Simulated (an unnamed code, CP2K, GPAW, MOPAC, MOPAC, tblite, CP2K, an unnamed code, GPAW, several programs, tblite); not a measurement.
# What cheap methods get right for LiTaO3

Aim: run LiTaO3 through methods of unlike cost and see what each gets.

Method: no spin polarisation, static lattice; gaps from single points on the cell relaxed beforehand with r²SCAN, in MOPAC, tblite, CP2K, the unnamed code, GPAW (versions at each run).

### Step 1. The starting structure

It takes space group R3c (No. 161, trigonal). The conventional cell has a = 5.137 Å, b = 5.137 Å, c = 13.800 Å, α = 90.00°, β = 90.00°, γ = 120.00°. Around Li (site symmetry 3) lie 6 O at 2.04 to 2.28 Å. Ta (site symmetry 3) is surrounded by 6 O at 1.91 to 2.07 Å. Around O (site symmetry 1) lie 2 Ta at 1.91 to 2.07 Å and 2 Li at 2.04 to 2.28 Å.

As a file:

```xyz
10
Lattice="2.5683 1.4828 4.6001 -2.5683 1.4828 4.6001 0.0000 -2.9656 4.6001" Properties=species:S:1:pos:R:3 pbc="T T T"
Li    0.0000    0.0000    3.9101
Li    0.0000    0.0000   10.8102
Ta    0.0000    0.0000    0.0040
Ta    0.0000    0.0000    6.9041
O    -0.6405   -1.4368    5.5545
O     1.5646    0.1638    5.5545
O    -0.9241    1.2731    5.5545
O    -1.6442   -0.2097    7.8545
O     0.6405    1.5287    7.8545
O     1.0037   -1.3190    7.8545
```

### Step 2. PM6 (semi-empirical, MOPAC 23.2.5)

The gap of PM6 and PM7 is a difference of Hartree-Fock-like orbital energies, with no screening; it often comes out too large, and it hangs on the parameters.

The input, run.mop:

```
PM6 1SCF GRADIENTS AUX(PRECISION=6) THREADS=1
crystal as a cluster of 2x2x1 conventional cells

Li 2.568266 1 1.482789 1 -5.290046 1
Li 2.568266 1 1.482789 1 -12.190172 1
Ta 2.568266 1 1.482789 1 -9.196151 1
Ta 2.568266 1 1.482789 1 -2.296026 1
O 1.927810 1 0.045957 1 -3.645695 1
O 4.132826 1 1.646554 1 -3.645695 1
O 1.644161 1 2.755855 1 -3.645695 1
O 0.924105 1 1.273066 1 -1.345653 1
O 3.208721 1 3.011535 1 -1.345653 1
O 3.571971 1 0.163765 1 -1.345653 1
Li 0.000000 1 5.931156 1 -5.290046 1
Li 0.000000 1 5.931156 1 -12.190172 1
Ta 0.000000 1 5.931156 1 -9.196151 1
Ta 0.000000 1 5.931156 1 -2.296026 1
O -0.640455 1 4.494324 1 -3.645695 1
O 1.564560 1 6.094921 1 -3.645695 1
O -0.924105 1 7.204222 1 -3.645695 1
O -1.644161 1 5.721433 1 -1.345653 1
O 0.640455 1 7.459902 1 -1.345653 1
O 1.003705 1 4.612132 1 -1.345653 1
Li 0.000000 1 2.965578 1 -0.689962 1
Li 0.000000 1 2.965578 1 -7.590088 1
Ta 0.000000 1 2.965578 1 -4.596067 1
Ta 0.000000 1 2.965578 1 -11.496193 1
O -0.640455 1 1.528746 1 -12.845863 1
O 1.564560 1 3.129343 1 -12.845863 1
O -0.924105 1 4.238644 1 -12.845863 1
O 8.628902 1 2.755855 1 -10.545821 1
O 0.640455 1 4.494324 1 -10.545821 1
O 1.003705 1 1.646554 1 -10.545821 1
Li 0.000000 1 0.000000 1 -9.890130 1
Li 0.000000 1 0.000000 1 -2.990004 1
Ta -0.000000 1 0.000000 1 -13.796235 1
Ta -0.000000 1 0.000000 1 -6.896109 1
O 4.496076 1 7.459902 1 -8.245779 1
O 1.564560 1 0.163765 1 -8.245779 1
O 9.348958 1 1.273066 1 -8.245779 1
O 3.492370 1 8.687011 1 -5.945737 1
O 0.640455 1 1.528746 1 -5.945737 1
O -4.132826 1 7.577709 1 -5.945737 1
Li -2.568266 1 7.413944 1 -0.689962 1
Li -2.568266 1 7.413944 1 -7.590088 1
Ta -2.568266 1 7.413944 1 -4.596067 1
Ta -2.568266 1 7.413944 1 -11.496193 1
O -3.208721 1 5.977113 1 -12.845863 1
O -1.003705 1 7.577709 1 -12.845863 1
O -3.492370 1 8.687011 1 -12.845863 1
O 6.060636 1 7.204222 1 -10.545821 1
O 3.208721 1 0.045957 1 -10.545821 1
O -1.564560 1 6.094921 1 -10.545821 1
Li -2.568266 1 4.448367 1 -9.890130 1
Li -2.568266 1 4.448367 1 -2.990004 1
Ta -2.568266 1 4.448367 1 -13.796235 1
Ta -2.568266 1 4.448367 1 -6.896109 1
O 7.064342 1 3.011535 1 -8.245779 1
O -1.003705 1 4.612132 1 -8.245779 1
O 6.780692 1 5.721433 1 -8.245779 1
O 6.060636 1 4.238644 1 -5.945737 1
O -1.927810 1 5.977113 1 -5.945737 1
O -1.564560 1 3.129343 1 -5.945737 1
Li 7.704797 1 1.482789 1 -5.290046 1
Li 7.704797 1 1.482789 1 -12.190172 1
Ta 7.704797 1 1.482789 1 -9.196151 1
Ta 7.704797 1 1.482789 1 -2.296026 1
O 7.064342 1 0.045957 1 -3.645695 1
O 9.269357 1 1.646554 1 -3.645695 1
O 6.780692 1 2.755855 1 -3.645695 1
O 6.060636 1 1.273066 1 -1.345653 1
O 8.345252 1 3.011535 1 -1.345653 1
O 8.708503 1 0.163765 1 -1.345653 1
Li 5.136531 1 5.931156 1 -5.290046 1
Li 5.136531 1 5.931156 1 -12.190172 1
Ta 5.136531 1 5.931156 1 -9.196151 1
Ta 5.136531 1 5.931156 1 -2.296026 1
O 4.496076 1 4.494324 1 -3.645695 1
O 6.701092 1 6.094921 1 -3.645695 1
O 4.212427 1 7.204222 1 -3.645695 1
O 3.492370 1 5.721433 1 -1.345653 1
O 5.776987 1 7.459902 1 -1.345653 1
O 6.140237 1 4.612132 1 -1.345653 1
Li 5.136531 1 2.965578 1 -0.689962 1
Li 5.136531 1 2.965578 1 -7.590088 1
Ta 5.136531 1 2.965578 1 -4.596067 1
Ta 5.136531 1 2.965578 1 -11.496193 1
O 4.496076 1 1.528746 1 -12.845863 1
O 6.701092 1 3.129343 1 -12.845863 1
O 4.212427 1 4.238644 1 -12.845863 1
O 3.492370 1 2.755855 1 -10.545821 1
O 5.776987 1 4.494324 1 -10.545821 1
O 6.140237 1 1.646554 1 -10.545821 1
Li 5.136531 1 0.000000 1 -9.890130 1
Li 5.136531 1 0.000000 1 -2.990004 1
Ta 5.136531 1 0.000000 1 -13.796235 1
Ta 5.136531 1 0.000000 1 -6.896109 1
O -0.640455 1 7.459902 1 -8.245779 1
O 6.701092 1 0.163765 1 -8.245779 1
O 4.212427 1 1.273066 1 -8.245779 1
O -1.644161 1 8.687011 1 -5.945737 1
O 5.776987 1 1.528746 1 -5.945737 1
O 1.003705 1 7.577709 1 -5.945737 1
Li 2.568266 1 7.413944 1 -0.689962 1
Li 2.568266 1 7.413944 1 -7.590088 1
Ta 2.568266 1 7.413944 1 -4.596067 1
Ta 2.568266 1 7.413944 1 -11.496193 1
O 1.927810 1 5.977113 1 -12.845863 1
O 4.132826 1 7.577709 1 -12.845863 1
O 1.644161 1 8.687011 1 -12.845863 1
O 0.924105 1 7.204222 1 -10.545821 1
O 8.345252 1 0.045957 1 -10.545821 1
O 3.571971 1 6.094921 1 -10.545821 1
Li 2.568266 1 4.448367 1 -9.890130 1
Li 2.568266 1 4.448367 1 -2.990004 1
Ta 2.568266 1 4.448367 1 -13.796235 1
Ta 2.568266 1 4.448367 1 -6.896109 1
O 1.927810 1 3.011535 1 -8.245779 1
O 4.132826 1 4.612132 1 -8.245779 1
O 1.644161 1 5.721433 1 -8.245779 1
O 0.924105 1 4.238644 1 -5.945737 1
O 3.208721 1 5.977113 1 -5.945737 1
O 3.571971 1 3.129343 1 -5.945737 1
Tv -5.136531 1 8.896733 1 0.000000 1
Tv 10.273063 1 0.000000 1 0.000000 1
Tv 0.000000 1 0.000000 1 -13.800252 1
```

The run is started by

```sh
> mopac run.mop
```

The log of the run, shortened:

```text
[...]
          CARTESIAN COORDINATES
    NO.       ATOM           X           Y           Z
     1        Li          2.5683      1.4828     -5.2900
     2        Li          2.5683      1.4828    -12.1902
     3        Ta          2.5683      1.4828     -9.1962
     4        Ta          2.5683      1.4828     -2.2960
     5         O          1.9278      0.0460     -3.6457
     6         O          4.1328      1.6466     -3.6457
     7         O          1.6442      2.7559     -3.6457
     8         O          0.9241      1.2731     -1.3457
     9         O          3.2087      3.0115     -1.3457
    10         O          3.5720      0.1638     -1.3457
    11        Li          0.0000      5.9312     -5.2900
[...]
           Empirical Formula: O72 Li24 Ta24  =   120 atoms
[...]
     SCF FIELD WAS ACHIEVED
[...]
                                                       MOPAC v23.2.5 Linux
          FINAL HEAT OF FORMATION =      -9165.89703 KCAL/MOL =  -38350.11316 KJ/MOL
          H.o.F. per unit cell    =       -381.91238 KCAL, for 24 unit cells, unit cell = O3 Li1 Ta1
          GRADIENT NORM           =        459.05552          =       41.90584 PER ATOM
          IONIZATION POTENTIAL    =         -2.112718 EV
          HOMO LUMO ENERGIES (EV) =          2.113  8.656
          NO. OF FILLED LEVELS    =        288
          MOLECULAR WEIGHT        =       5661.2664         POINT GROUP:  C1
          VOLUME OF UNIT CELL     =       1261.297 CUBIC ANGSTROMS
          DENSITY                 =          7.453 GRAMS/CC
                              A   =         10.273 ANGSTROMS
                              B   =         10.273 ANGSTROMS
                              C   =         13.800 ANGSTROMS
[...]
              NET ATOMIC CHARGES AND DIPOLE CONTRIBUTIONS
  ATOM NO.   TYPE          CHARGE      No. of ELECS.   s-Pop       p-Pop       d-Pop
    1         Li           0.781619        0.2184     0.20174     0.01664
    2         Li           0.781619        0.2184     0.20174     0.01664
    3         Ta           1.478327        3.5217     0.55506     0.00937     2.95724
    4         Ta           1.478325        3.5217     0.55506     0.00937     2.95724
    5          O          -0.753226        6.7532     1.77114     4.98208
    6          O          -0.753319        6.7533     1.77112     4.98220
    7          O          -0.753147        6.7531     1.77115     4.98199
    8          O          -0.753444        6.7534     1.77109     4.98236
    9          O          -0.753208        6.7532     1.77114     4.98207
   10          O          -0.753366        6.7534     1.77111     4.98226
   11         Li           0.781612        0.2184     0.20175     0.01664
   12         Li           0.781615        0.2184     0.20175     0.01664
[...]
 * JOB ENDED NORMALLY *
[...]
```

Wall time 22 s (1 thread of Arm Neoverse V2, shared host); peak memory 0.079 GiB.

Gap 6.54 eV. The 120 atoms of the cluster fold only a few k-points onto the zone centre, so gap and energy may not be converged in the cluster's size.

### Step 3. PM7 (semi-empirical, MOPAC 23.2.5)

The input, run.mop:

```
PM7 1SCF GRADIENTS AUX(PRECISION=6) THREADS=1
crystal as a cluster of 2x2x1 conventional cells

Li 2.568266 1 1.482789 1 -5.290046 1
Li 2.568266 1 1.482789 1 -12.190172 1
Ta 2.568266 1 1.482789 1 -9.196151 1
Ta 2.568266 1 1.482789 1 -2.296026 1
O 1.927810 1 0.045957 1 -3.645695 1
O 4.132826 1 1.646554 1 -3.645695 1
O 1.644161 1 2.755855 1 -3.645695 1
O 0.924105 1 1.273066 1 -1.345653 1
O 3.208721 1 3.011535 1 -1.345653 1
O 3.571971 1 0.163765 1 -1.345653 1
Li 0.000000 1 5.931156 1 -5.290046 1
Li 0.000000 1 5.931156 1 -12.190172 1
Ta 0.000000 1 5.931156 1 -9.196151 1
Ta 0.000000 1 5.931156 1 -2.296026 1
O -0.640455 1 4.494324 1 -3.645695 1
O 1.564560 1 6.094921 1 -3.645695 1
O -0.924105 1 7.204222 1 -3.645695 1
O -1.644161 1 5.721433 1 -1.345653 1
O 0.640455 1 7.459902 1 -1.345653 1
O 1.003705 1 4.612132 1 -1.345653 1
Li 0.000000 1 2.965578 1 -0.689962 1
Li 0.000000 1 2.965578 1 -7.590088 1
Ta 0.000000 1 2.965578 1 -4.596067 1
Ta 0.000000 1 2.965578 1 -11.496193 1
O -0.640455 1 1.528746 1 -12.845863 1
O 1.564560 1 3.129343 1 -12.845863 1
O -0.924105 1 4.238644 1 -12.845863 1
O 8.628902 1 2.755855 1 -10.545821 1
O 0.640455 1 4.494324 1 -10.545821 1
O 1.003705 1 1.646554 1 -10.545821 1
Li 0.000000 1 0.000000 1 -9.890130 1
Li 0.000000 1 0.000000 1 -2.990004 1
Ta -0.000000 1 0.000000 1 -13.796235 1
Ta -0.000000 1 0.000000 1 -6.896109 1
O 4.496076 1 7.459902 1 -8.245779 1
O 1.564560 1 0.163765 1 -8.245779 1
O 9.348958 1 1.273066 1 -8.245779 1
O 3.492370 1 8.687011 1 -5.945737 1
O 0.640455 1 1.528746 1 -5.945737 1
O -4.132826 1 7.577709 1 -5.945737 1
Li -2.568266 1 7.413944 1 -0.689962 1
Li -2.568266 1 7.413944 1 -7.590088 1
Ta -2.568266 1 7.413944 1 -4.596067 1
Ta -2.568266 1 7.413944 1 -11.496193 1
O -3.208721 1 5.977113 1 -12.845863 1
O -1.003705 1 7.577709 1 -12.845863 1
O -3.492370 1 8.687011 1 -12.845863 1
O 6.060636 1 7.204222 1 -10.545821 1
O 3.208721 1 0.045957 1 -10.545821 1
O -1.564560 1 6.094921 1 -10.545821 1
Li -2.568266 1 4.448367 1 -9.890130 1
Li -2.568266 1 4.448367 1 -2.990004 1
Ta -2.568266 1 4.448367 1 -13.796235 1
Ta -2.568266 1 4.448367 1 -6.896109 1
O 7.064342 1 3.011535 1 -8.245779 1
O -1.003705 1 4.612132 1 -8.245779 1
O 6.780692 1 5.721433 1 -8.245779 1
O 6.060636 1 4.238644 1 -5.945737 1
O -1.927810 1 5.977113 1 -5.945737 1
O -1.564560 1 3.129343 1 -5.945737 1
Li 7.704797 1 1.482789 1 -5.290046 1
Li 7.704797 1 1.482789 1 -12.190172 1
Ta 7.704797 1 1.482789 1 -9.196151 1
Ta 7.704797 1 1.482789 1 -2.296026 1
O 7.064342 1 0.045957 1 -3.645695 1
O 9.269357 1 1.646554 1 -3.645695 1
O 6.780692 1 2.755855 1 -3.645695 1
O 6.060636 1 1.273066 1 -1.345653 1
O 8.345252 1 3.011535 1 -1.345653 1
O 8.708503 1 0.163765 1 -1.345653 1
Li 5.136531 1 5.931156 1 -5.290046 1
Li 5.136531 1 5.931156 1 -12.190172 1
Ta 5.136531 1 5.931156 1 -9.196151 1
Ta 5.136531 1 5.931156 1 -2.296026 1
O 4.496076 1 4.494324 1 -3.645695 1
O 6.701092 1 6.094921 1 -3.645695 1
O 4.212427 1 7.204222 1 -3.645695 1
O 3.492370 1 5.721433 1 -1.345653 1
O 5.776987 1 7.459902 1 -1.345653 1
O 6.140237 1 4.612132 1 -1.345653 1
Li 5.136531 1 2.965578 1 -0.689962 1
Li 5.136531 1 2.965578 1 -7.590088 1
Ta 5.136531 1 2.965578 1 -4.596067 1
Ta 5.136531 1 2.965578 1 -11.496193 1
O 4.496076 1 1.528746 1 -12.845863 1
O 6.701092 1 3.129343 1 -12.845863 1
O 4.212427 1 4.238644 1 -12.845863 1
O 3.492370 1 2.755855 1 -10.545821 1
O 5.776987 1 4.494324 1 -10.545821 1
O 6.140237 1 1.646554 1 -10.545821 1
Li 5.136531 1 0.000000 1 -9.890130 1
Li 5.136531 1 0.000000 1 -2.990004 1
Ta 5.136531 1 0.000000 1 -13.796235 1
Ta 5.136531 1 0.000000 1 -6.896109 1
O -0.640455 1 7.459902 1 -8.245779 1
O 6.701092 1 0.163765 1 -8.245779 1
O 4.212427 1 1.273066 1 -8.245779 1
O -1.644161 1 8.687011 1 -5.945737 1
O 5.776987 1 1.528746 1 -5.945737 1
O 1.003705 1 7.577709 1 -5.945737 1
Li 2.568266 1 7.413944 1 -0.689962 1
Li 2.568266 1 7.413944 1 -7.590088 1
Ta 2.568266 1 7.413944 1 -4.596067 1
Ta 2.568266 1 7.413944 1 -11.496193 1
O 1.927810 1 5.977113 1 -12.845863 1
O 4.132826 1 7.577709 1 -12.845863 1
O 1.644161 1 8.687011 1 -12.845863 1
O 0.924105 1 7.204222 1 -10.545821 1
O 8.345252 1 0.045957 1 -10.545821 1
O 3.571971 1 6.094921 1 -10.545821 1
Li 2.568266 1 4.448367 1 -9.890130 1
Li 2.568266 1 4.448367 1 -2.990004 1
Ta 2.568266 1 4.448367 1 -13.796235 1
Ta 2.568266 1 4.448367 1 -6.896109 1
O 1.927810 1 3.011535 1 -8.245779 1
O 4.132826 1 4.612132 1 -8.245779 1
O 1.644161 1 5.721433 1 -8.245779 1
O 0.924105 1 4.238644 1 -5.945737 1
O 3.208721 1 5.977113 1 -5.945737 1
O 3.571971 1 3.129343 1 -5.945737 1
Tv -5.136531 1 8.896733 1 0.000000 1
Tv 10.273063 1 0.000000 1 0.000000 1
Tv 0.000000 1 0.000000 1 -13.800252 1
```

The run is started by

```sh
> mopac run.mop
```

The log of the run, shortened:

```text
[...]
           Empirical Formula: O72 Li24 Ta24  =   120 atoms
[...]
     SCF FIELD WAS ACHIEVED
[...]
                                                       MOPAC v23.2.5 Linux
          FINAL HEAT OF FORMATION =      -8046.86565 KCAL/MOL =  -33668.08589 KJ/MOL
          H.o.F. per unit cell    =       -335.28607 KCAL, for 24 unit cells, unit cell = O3 Li1 Ta1
          GRADIENT NORM           =        661.64422          =       60.39958 PER ATOM
          IONIZATION POTENTIAL    =          3.261787 EV
          HOMO LUMO ENERGIES (EV) =         -3.262  1.278
          NO. OF FILLED LEVELS    =        288
          MOLECULAR WEIGHT        =       5661.2664         POINT GROUP:  C1
          VOLUME OF UNIT CELL     =       1261.297 CUBIC ANGSTROMS
          DENSITY                 =          7.453 GRAMS/CC
                              A   =         10.273 ANGSTROMS
                              B   =         10.273 ANGSTROMS
                              C   =         13.800 ANGSTROMS
[...]
              NET ATOMIC CHARGES AND DIPOLE CONTRIBUTIONS
  ATOM NO.   TYPE          CHARGE      No. of ELECS.   s-Pop       p-Pop       d-Pop
    1         Li           0.797369        0.2026     0.20175     0.00088
    2         Li           0.797368        0.2026     0.20175     0.00088
    3         Ta           1.019628        3.9804     0.74735     0.03872     3.19430
    4         Ta           1.019626        3.9804     0.74735     0.03872     3.19430
    5          O          -0.605673        6.6057     1.76778     4.83789
    6          O          -0.605662        6.6057     1.76778     4.83788
    7          O          -0.605666        6.6057     1.76778     4.83788
    8          O          -0.605672        6.6057     1.76778     4.83789
    9          O          -0.605670        6.6057     1.76778     4.83789
   10          O          -0.605660        6.6057     1.76778     4.83788
   11         Li           0.797371        0.2026     0.20175     0.00088
   12         Li           0.797371        0.2026     0.20175     0.00088
[...]
 * JOB ENDED NORMALLY *
[...]
```

Run time: 12 s. Hardware: 1 thread of Arm Neoverse V2, shared host; peak memory 0.08 GiB.

Gap 4.54 eV. The 120 atoms of the cluster fold only a few k-points onto the zone centre, so gap and energy may not be converged in the cluster's size.

Further single points at scaled volumes (the reference cell, shape and fractional coordinates held; logs not shown):

| volume (Å³/atom) | energy (meV/atom, from the lowest) |
| --- | --- |
| 9.25 | 331.2 |
| 9.88 | 129.7 |
| 10.51 | 28.7 |
| 11.14 | 0.0 |
| 11.77 | 29.4 |

A third-order Birch-Murnaghan fit gives V₀ = 11.11 Å³ an atom and B₀ = 254 GPa, with shape and fractional coordinates held.

### Step 4. GFN1-xTB (tight binding, tblite 0.8.0)

The input, run.py:

```python
import json
from ase import Atoms
from ase.build import make_supercell
from ase.units import Bohr, GPa, Hartree
from tblite.interface import Calculator

atoms = Atoms(['Li', 'Li', 'Ta', 'Ta', 'O', 'O', 'O', 'O', 'O', 'O'],
              cell=[[2.56826568, 1.48278888, 4.60008388], [-2.56826568, 1.48278888, 4.60008388], [0.0, -2.96557776, 4.60008388]],
              scaled_positions=[[0.283336987, 0.283336987, 0.283336987], [0.783336987, 0.783336987, 0.783336987], [0.00029104, 0.00029104, 0.00029104], [0.50029104, 0.50029104, 0.50029104], [0.116303286, 0.365676016, 0.725492671], [0.725492671, 0.116303286, 0.365676016], [0.365676016, 0.725492671, 0.116303286], [0.225492671, 0.865676016, 0.616303286], [0.865676016, 0.616303286, 0.225492671], [0.616303286, 0.225492671, 0.865676016]],
              pbc=True)
cluster = make_supercell(atoms, [[0, 2, -2], [2, -2, 0], [-1, -1, -1]])
calc = Calculator('GFN1-xTB', cluster.numbers, cluster.positions / Bohr, lattice=cluster.cell[:] / Bohr, periodic=cluster.pbc)
calc.set('temperature', 0.02 / Hartree)
calc.set('max-iter', 150)
res = calc.singlepoint()
levels = res.get('orbital-energies') * Hartree
nv = round(res.get('orbital-occupations').sum() / 2)
cells = len(cluster) // len(atoms)
out = {'energy_per_cell': res.get('energy') * Hartree / cells, 'homo': levels[nv - 1], 'lumo': levels[nv],
       'stress': (-res.get('virial') * Hartree / cluster.get_volume() / GPa).tolist(), 'charges': res.get('charges')[:len(atoms)].tolist(), 'electrons': 2 * nv / cells}
json.dump(out, open('results.json', 'w'))
for key, value in out.items():
    print(key, value)
```

The run is started by

```sh
> python run.py
```

The log of the run:

```text
------------------------------------------------------------
  cycle        total energy    energy error   density error
------------------------------------------------------------
      1     -331.7222808883  -3.3176478E+02   1.3644554E+00
      2     -161.4513833002   1.7027090E+02   2.4751313E+00
      3     -395.2079522702  -2.3375657E+02   5.0282596E-01
      4     -373.4802372536   2.1727715E+01   7.7936603E-01
      5     -399.3137619189  -2.5833525E+01   2.0557078E-01
      6     -399.9147395908  -6.0097767E-01   8.0710825E-02
      7     -401.3166434069  -1.4019038E+00   5.0185395E-02
      8     -401.4180794908  -1.0143608E-01   1.6795165E-02
      9     -401.4241672499  -6.0877591E-03   1.2396920E-02
     10     -401.4264973818  -2.3301318E-03   9.8825919E-03
     11     -401.4290403824  -2.5430006E-03   6.1458589E-03
     12     -401.4301886471  -1.1482647E-03   3.1290469E-03
     13     -401.4306394802  -4.5083309E-04   5.1737872E-04
     14     -401.4306527188  -1.3238580E-05   1.1471562E-04
     15     -401.4306533774  -6.5869006E-07   4.4960567E-05
     16     -401.4306530232   3.5424961E-07   8.8407414E-05
     17     -401.4306534249  -4.0169891E-07   2.7326812E-05
     18     -401.4306534778  -5.2953339E-08   1.4622822E-05
------------------------------------------------------------

energy_per_cell -910.2903728166328
homo -18.078942492058193
lumo -17.3308260385597
stress [[-80.08040351870531, -0.001581214900572744, -7.043808852643107e-06], [-0.0015812149005705925, -80.08224041324836, 1.5462418252304097e-05], [-7.043808853548947e-06, 1.5462418243745422e-05, -60.882964445447094]]
charges [0.6637040750612225, 0.6637268054950599, 0.4696392153141018, 0.4696647380076141, -0.3778278610200434, -0.3778200058638561, -0.37780941159120274, -0.37784351647964654, -0.3778300067462377, -0.37783783578240615]
electrons 48.0
```

Gap 0.75 eV; pressure -73.7 GPa. The 120 atoms of the cluster fold only a few k-points onto the zone centre, so gap and energy may not be converged in the cluster's size.

Further single points at scaled volumes (the reference cell, shape and fractional coordinates held; logs not shown):

| volume (Å³/atom) | energy (meV/atom, from the lowest) |
| --- | --- |
| 9.25 | 0.0 |
| 9.88 | 445.4 |
| 10.51 | 786.0 |
| 11.14 | 1034.4 |
| 11.77 | 1219.7 |

The lowest point lies at the end of the range, so no fit is made.

(Continued in part 2 of 2.)
